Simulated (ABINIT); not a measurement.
# CaCl2 (Hydrophilite) (Pnnm) in ABINIT: relaxation of cell and atoms with PBEsol

Aim: the relaxation of cell and atoms of CaCl2 (Hydrophilite) with PBEsol.

Program: ABINIT 10.8.3 (patched build). These are calculated values, not measurements. Logs are shortened: lines on timing, memory, paths and dates and some standing lists are left out, and cuts for length are marked. The log counts tension as positive stress, the text compression.

## (1) Starting point

It takes space group Pnnm (No. 58, orthorhombic). The conventional cell has a = 6.240 Å, b = 6.430 Å, c = 4.200 Å, α = 90.00°, β = 90.00°, γ = 90.00°. Ca (site symmetry 2/m) has 6 Cl at 2.70 to 2.77 Å as nearest neighbours. Cl (site symmetry m) is surrounded by 3 Ca at 2.70 to 2.77 Å.

## (2) Relaxation of cell and atoms, PBEsol

run.abi reads:

```
# Pseudopotentials
pp_dirpath "./"
pseudos "Ca.GGA_PBE-JTH.xml, Cl.GGA_PBE-JTH.xml"

# Structure
acell 3*1.0 Angstrom
rprim
     6.2400000000     0.0000000000     0.0000000000
     0.0000000000     6.4300000000     0.0000000000
     0.0000000000     0.0000000000     4.2000000000
ntypat 2
znucl 20 17
natom 6
typat 1 1 2 2 2 2
xred
     0.5000000000     0.5000000000     0.5000000000
     0.0000000000     0.0000000000     0.0000000000
     0.2250000000     0.8250000000     0.5000000000
     0.7750000000     0.1750000000     0.5000000000
     0.7250000000     0.6750000000     0.0000000000
     0.2750000000     0.3250000000     0.0000000000
chkprim 0
chksymtnons 0
tolsym 1.0e-6

# Plane-wave basis
ecut 25.0
pawecutdg 47.0
pawxcdev 0

# k points
kptopt 1
ngkpt 3 2 4
nshiftk 1
shiftk 0.0 0.0 0.0

# Exchange and correlation
ixc -116133

# Bands and occupations
nband 29
occopt 3
tsmear 0.00183747

# SCF cycle
nstep 100
tolvrs 1.0e-9

# Output
iomode 3
prtwf 0
prtden 0
prteig 0
prtebands 0
enunit 2

# Relaxation
ionmov 22
ntime 60
tolmxf 5.0e-5
optcell 2
dilatmx 1.08
ecutsm 0.5
```

Potentials or basis: JTH PAW PBE v2.0.

Started as:

```sh
$ mpirun --bind-to none -np 4 abinit run.abi > log 2>&1
```

run.abo:

```text
.Version 10.8.3 of ABINIT
 Symmetries : space group Pn n m (# 58); Bravais oP (primitive ortho.)
================================================================================
 Values of the parameters that define the memory need of the present run
     intxc =       0    ionmov =      22      iscf =      17    lmnmax =      18
     lnmax =       6     mgfft =      60  mpssoang =       3    mqgrid =    4050
     natom =       6  nloc_mem =       2    nspden =       1   nspinor =       1
    nsppol =       1      nsym =       8    n1xccc =       1    ntypat =       2
    occopt =       3   xclevel =       2
       mpw =        8570          nfft =      144000          nkpt =          12
Pmy_natom=         2
 PAW method is used; the additional fine FFT grid is defined by:
   mgfftf=        90    nfftf =    388800
================================================================================
================================================================================

--------------------------------------------------------------------------------
------------- Echo of variables that govern the present computation ------------
--------------------------------------------------------------------------------
 -outvars: echo values of preprocessed input variables --------
            acell      1.8897261259E+00  1.8897261259E+00  1.8897261259E+00 Bohr
              amu      4.00780000E+01  3.54527000E+01
          chkprim           0
      chksymtnons           0
          dilatmx      1.08000000E+00
             ecut      2.50000000E+01 Hartree
           ecutsm      5.00000000E-01 Hartree
           enunit           2
           ionmov          22
              ixc     -116133
         kptrlatt        3    0    0      0    2    0      0    0    4
          kptrlen      2.43018780E+01
            natom           6
            nband          29
            ngfft          60      60      40
          ngfftdg          80      90      54
             nkpt          12
            nstep         100
             nsym           8
            ntime          60
           ntypat           2
           occopt           3
          optcell           2
        pawecutdg      4.70000000E+01 Hartree
         pawxcdev           0
           prtden           0
        prtebands           0
           prteig           0
            prtwf           0
            rprim      6.2400000000E+00  0.0000000000E+00  0.0000000000E+00
                       0.0000000000E+00  6.4300000000E+00  0.0000000000E+00
                       0.0000000000E+00  0.0000000000E+00  4.2000000000E+00
          spgroup          58
           tolsym      1.00000000E-06
           tolvrs      1.00000000E-09
           tsmear      1.83747000E-03 Hartree
            typat      1  1  2  2  2  2
           useylm           1
           xangst      3.1200000000E+00  3.2150000000E+00  2.1000000000E+00
                       0.0000000000E+00  0.0000000000E+00  0.0000000000E+00
                       1.4040000000E+00  5.3047500000E+00  2.1000000000E+00
                       4.8360000000E+00  1.1252500000E+00  2.1000000000E+00
                       4.5240000000E+00  4.3402500000E+00  0.0000000000E+00
                       1.7160000000E+00  2.0897500000E+00  0.0000000000E+00
            xcart      5.8959455128E+00  6.0754694948E+00  3.9684248644E+00
                       0.0000000000E+00  0.0000000000E+00  0.0000000000E+00
                       2.6531754808E+00  1.0024524666E+01  3.9684248644E+00
                       9.1387155449E+00  2.1264143232E+00  3.9684248644E+00
                       8.5491209936E+00  8.2018838180E+00  0.0000000000E+00
                       3.2427700321E+00  3.9490551716E+00  0.0000000000E+00
             xred      5.0000000000E-01  5.0000000000E-01  5.0000000000E-01
                       0.0000000000E+00  0.0000000000E+00  0.0000000000E+00
                       2.2500000000E-01  8.2500000000E-01  5.0000000000E-01
                       7.7500000000E-01  1.7500000000E-01  5.0000000000E-01
                       7.2500000000E-01  6.7500000000E-01  0.0000000000E+00
                       2.7500000000E-01  3.2500000000E-01  0.0000000000E+00
            znucl       20.00000   17.00000

================================================================================

 chkinp: Checking input parameters for consistency.

================================================================================
== DATASET  1 ==================================================================

--- !DatasetInfo
[... 2488 lines left out ...]

 cartesian coordinates (angstrom) at end:
    1      3.10259705421396     3.20012141464260     2.06706377444906
    2      0.00000000000000     0.00000000000000    -0.00000000000000
    3      1.40224527197173     5.33040214699601     2.06706377444906
    4      4.80294883645619     1.06984068228920     2.06706377444906
    5      4.50484232618569     4.26996209693180    -0.00000000000000
    6      1.70035178224223     2.13028073235341     0.00000000000000

 cartesian forces (hartree/bohr) at end:
    1      0.00000000000000    -0.00000000000000    -0.00000000000000
    2      0.00000000000000    -0.00000000000000    -0.00000000000000
    3     -0.00003088921641    -0.00000222998099     0.00000000000000
    4      0.00003088921641     0.00000222998099    -0.00000000000000
    5     -0.00003088921641     0.00000222998099    -0.00000000000000
    6      0.00003088921641    -0.00000222998099    -0.00000000000000
 frms,max,avg= 1.4599212E-05 3.0889216E-05   0.000E+00  0.000E+00  0.000E+00 h/b

 cartesian forces (eV/Angstrom) at end:
    1      0.00000000000000    -0.00000000000000    -0.00000000000000
    2      0.00000000000000    -0.00000000000000    -0.00000000000000
    3     -0.00158838737178    -0.00011467023299     0.00000000000000
    4      0.00158838737178     0.00011467023299    -0.00000000000000
    5     -0.00158838737178     0.00011467023299    -0.00000000000000
    6      0.00158838737178    -0.00011467023299    -0.00000000000000
 frms,max,avg= 7.5072168E-04 1.5883874E-03   0.000E+00  0.000E+00  0.000E+00 e/A
 length scales= 11.726117423025 12.094706086654  7.812368836988 bohr
              =  6.205194108428  6.400242829285  4.134127548898 angstroms
 Fermi (or HOMO) energy (hartree) =   0.12109   Average Vxc (hartree)=  -0.31016
 Eigenvalues (hartree) for nkpt=  12  k points:
 kpt#   1, nband= 29, wtk=  0.04167, kpt=  0.0000  0.0000  0.0000 (reduced coord)
  -1.37498   -1.37493   -0.68308   -0.68307   -0.68092   -0.68089   -0.68024   -0.67998
  -0.45705   -0.44177   -0.43631   -0.43546   -0.07817   -0.04342   -0.04253   -0.03029
  -0.02119   -0.01894   -0.01837   -0.01519    0.00908    0.01979    0.01993    0.02334
   0.22035    0.22783    0.24344    0.25460    0.26099
      occupation numbers for kpt#   1
   2.00000    2.00000    2.00000    2.00000    2.00000    2.00000    2.00000    2.00000
   2.00000    2.00000    2.00000    2.00000    2.00000    2.00000    2.00000    2.00000
   2.00000    2.00000    2.00000    2.00000    2.00000    2.00000    2.00000    2.00000
   0.00000    0.00000    0.00000    0.00000    0.00000
 prteigrs : prtvol=0 or 1, do not print more k-points.

 Fermi (or HOMO) energy (eV) =   3.29515   Average Vxc (eV)=  -8.43986
 Eigenvalues (   eV  ) for nkpt=  12  k points:
 kpt#   1, nband= 29, wtk=  0.04167, kpt=  0.0000  0.0000  0.0000 (reduced coord)
 -37.41523  -37.41367  -18.58763  -18.58739  -18.52883  -18.52794  -18.51027  -18.50323
 -12.43685  -12.02127  -11.87252  -11.84946   -2.12707   -1.18161   -1.15726   -0.82416
  -0.57649   -0.51532   -0.49981   -0.41341    0.24697    0.53843    0.54227    0.63519
   5.99609    6.19954    6.62445    6.92792    7.10195
 prteigrs : prtvol=0 or 1, do not print more k-points.

--- !EnergyTerms
iteration_state     : {dtset: 1, itime: 19, icycle: 1, }
comment             : Components of total free energy in Hartree
kinetic             :  4.66468226780058E+01
hartree             :  3.32419886347253E+01
xc                  : -2.76280058534850E+01
Ewald energy        : -9.22269617957224E+01
psp_core            :  2.22098761733414E+00
local_psp           : -1.14559617310661E+02
PAW spherical_terms :  1.74172733980974E+01
internal            : -1.34887512631705E+02
'-kT*entropy'       :  3.75982039814122E-15
total_energy        : -1.34887512631705E+02
total_energy_eV     : -3.67047620598098E+03
...

--- !EnergyTermsDC
iteration_state     : {dtset: 1, itime: 19, icycle: 1, }
comment             : '"Double-counting" decomposition of free energy'
band_energy         : -1.76881568182406E+01
Ewald energy        : -9.22269617957224E+01
psp_core            :  2.22098761733414E+00
xc_dc               : -2.94645719229114E+01
PAW spherical_terms :  2.27119402600422E+00
internal            : -1.34887508893536E+02
'-kT*entropy'       :  3.75982039814122E-15
total_energy_dc     : -1.34887508893536E+02
total_energy_dc_eV  : -3.67047610426020E+03
...

--- !EnergyTermsWithPAWCore
iteration_state     : {dtset: 1, itime: 19, icycle: 1, }
comment             : 'Components of total free energy, including PAW core contributions'
Total energy        : -3.20287332871802E+03
Total energy DC     : -3.20287332497985E+03
Total energy (eV)   : -8.71546232446969E+04
Total energy DC (eV): -8.71546231429762E+04
...

 rms coord change=  3.7263E-03   atom, delta coord (reduced):
     1        0.000000000000      0.000000000000      0.000000000000
     2        0.000000000000      0.000000000000     -0.000000000000
     3        0.000979275985      0.007843735648      0.000000000000
     4       -0.000979275985     -0.007843735648      0.000000000000
     5        0.000979275985     -0.007843735648     -0.000000000000
     6       -0.000979275985      0.007843735648      0.000000000000

 Cartesian components of stress tensor (hartree/bohr^3)
  sigma(1 1)=  2.30607885E-07  sigma(3 2)=  0.00000000E+00
  sigma(2 2)= -2.66363112E-07  sigma(3 1)=  0.00000000E+00
  sigma(3 3)= -9.89960803E-08  sigma(2 1)=  0.00000000E+00

-Cartesian components of stress tensor (GPa)         [Pressure=  1.3215E-03 GPa]
- sigma(1 1)=  6.78471822E-03  sigma(3 2)=  0.00000000E+00
- sigma(2 2)= -7.83667331E-03  sigma(3 1)=  0.00000000E+00
- sigma(3 3)= -2.91256524E-03  sigma(2 1)=  0.00000000E+00

== END DATASET(S) ==============================================================
================================================================================

 -outvars: echo values of variables after computation  --------
            acell      1.1726117423E+01  1.2094706087E+01  7.8123688370E+00 Bohr
           etotal     -1.3488750889E+02
            fcart      2.2587545260E-21 -7.0586078938E-23 -0.0000000000E+00
                       2.2587545260E-21 -7.0586078938E-23 -0.0000000000E+00
                      -3.0889216413E-05 -2.2299809894E-06  1.2924914066E-29
                       3.0889216413E-05  2.2299809894E-06 -1.2924914066E-29
                      -3.0889216413E-05  2.2299809894E-06 -0.0000000000E+00
                       3.0889216413E-05 -2.2299809894E-06 -0.0000000000E+00
           strten      2.3060788498E-07 -2.6636311178E-07 -9.8996080298E-08
                       0.0000000000E+00  0.0000000000E+00  0.0000000000E+00
           xangst      3.1025970542E+00  3.2001214146E+00  2.0670637744E+00
                       1.9757616052E-17  3.4319047863E-18 -1.5853914279E-28
                       1.4022452720E+00  5.3304021470E+00  2.0670637744E+00
                       4.8029488365E+00  1.0698406823E+00  2.0670637744E+00
                       4.5048423262E+00  4.2699620969E+00 -1.2061294022E-27
                       1.7003517822E+00  2.1302807324E+00  1.3670869755E-27
             xred      5.0000000000E-01  5.0000000000E-01  5.0000000000E-01
                       3.1840448028E-18  5.3621477776E-19 -3.8348875528E-29
                       2.2597927599E-01  8.3284373565E-01  5.0000000000E-01
                       7.7402072401E-01  1.6715626435E-01  5.0000000000E-01
                       7.2597927599E-01  6.6715626435E-01 -2.9174944118E-28
                       2.7402072401E-01  3.3284373565E-01  3.3068330847E-28
 Calculation completed.
```

Run time: 9.4 min. Hardware: 4 MPI ranks of Arm Neoverse V2, shared host; peak memory 0.88 GiB.

Results:

```
Free energy                                           : -3670.4761 eV
Relaxed volume                                        : 27.36 Å³/atom
Relaxed cell                                          : a = 6.205 Å, b = 6.400 Å, c = 4.134 Å, α = 90.00°, β = 90.00°, γ = 90.00°
Space group after relaxing (to 0.05 Å)                : Pnnm (No. 58)
Energy gained by relaxing                             : 4.7 meV/atom
Ionic steps                                           : 19
Pressure after relaxing                               : 0.0 GPa
Band gap on the k mesh                                : 5.36 eV, direct
Valence electrons inside the program's atomic spheres : Ca 7.40; Cl 4.37
```

The path:
```csv
step,energy change (eV),largest force (eV/Å),pressure (GPa),volume (Å³)
1,0.0000,0.1891,-0.92,168.52
2,-0.0046,0.1770,-0.82,168.04
3,0.8661,1.6759,8.22,148.66
4,-0.0204,0.1117,-0.33,165.91
5,-0.0214,0.0945,-0.35,166.07
6,-0.0251,0.0270,-0.26,165.95
7,-0.0261,0.0090,-0.10,165.37
8,-0.0264,0.0132,-0.02,164.99
9,-0.0266,0.0137,0.04,164.63
10,-0.0266,0.0253,0.10,163.98
11,-0.0275,0.0307,0.07,163.98
12,-0.0275,0.0314,0.13,163.59
13,-0.0277,0.0302,0.10,163.74
14,-0.0281,0.0147,0.07,163.92
15,-0.0283,0.0151,-0.01,164.20
16,-0.0283,0.0143,-0.01,164.25
17,-0.0284,0.0011,0.00,164.21
18,-0.0284,0.0005,0.00,164.20
19,-0.0284,0.0016,0.00,164.19
```

Final structure:
```
CELL_PARAMETERS angstrom
6.20519 0.00000 0.00000
0.00000 6.40024 0.00000
0.00000 0.00000 4.13413
ATOMIC_POSITIONS crystal
Ca 0.50000 0.50000 0.50000
Ca 0.00000 0.00000 0.00000
Cl 0.22598 0.83284 0.50000
Cl 0.77402 0.16716 0.50000
Cl 0.72598 0.66716 0.00000
Cl 0.27402 0.33284 0.00000
```

Levels at points of the mesh, in eV from the valence-band top:
```csv
k point,band 22,band 23,band 24,band 25,band 26,band 27
"(0.00, 0.00, 0.00)",-0.10,-0.09,0.00,5.36,5.56,5.99
"(0.00, 0.50, 0.00)",-0.75,-0.27,-0.27,5.79,5.79,6.69
"(0.00, 0.00, 0.50)",-0.84,-0.52,-0.52,6.40,6.40,6.46
"(0.00, 0.50, 0.50)",-0.53,-0.46,-0.46,5.57,5.57,6.68
```

Caveat: the k mesh is coarse (spacing up to 0.49 Å⁻¹), so the values aren't converged; the PAW data sets were made with another functional, which shifts forces and pressure a little; an odd mesh through Γ misses points on the zone boundary, where band edges often lie. Expect the measured gap to be larger: semilocal functionals such as PBEsol lack the derivative discontinuity.
